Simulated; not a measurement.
Level of theory: DFT PBE, scalar-relativistic, plane waves, PAW. Settings: cutoff 420 eV, Γ-centred meshes no coarser than 0.19 Å⁻¹ for metals and 0.3 Å⁻¹ for insulators (2π included), Gaussian smearing.

All energies are static (0 K, no zero-point motion). Larger cells and other orderings weren't all tried, so the list isn't exhaustive. For metals, differences of a few meV/atom aren't resolved. No run is spin-polarised.

5 distinct structures were compared, and only named types are asked about.

Which is lower for TiPd3, the Na3As or the Cu3Au (L1_2) structure, and by how much?

The Cu3Au (L1_2) structure, by 218 meV/atom. It takes 15.1 Å³/atom against 16.3.

Which is lower for TiPd3, the BiF3 (D0_3) or the Cu3Au (L1_2) structure, and by how much?

The Cu3Au (L1_2) structure, by 175 meV/atom. It takes 15.1 Å³/atom against 15.4.

Which is lower for TiPd3, the Na3As or the BiF3 (D0_3) structure, and by how much?

The BiF3 (D0_3) structure, by 43 meV/atom. It takes 15.4 Å³/atom against 16.3.

Run times: 7 of the runs behind this (PBE cell relaxation) took 4.3 s to 5.2 min of wall time each (median 50 s), on 1 to 2 threads of various Arm Neoverse and Intel Xeon processors. The hosts were shared, and the program was a development build.
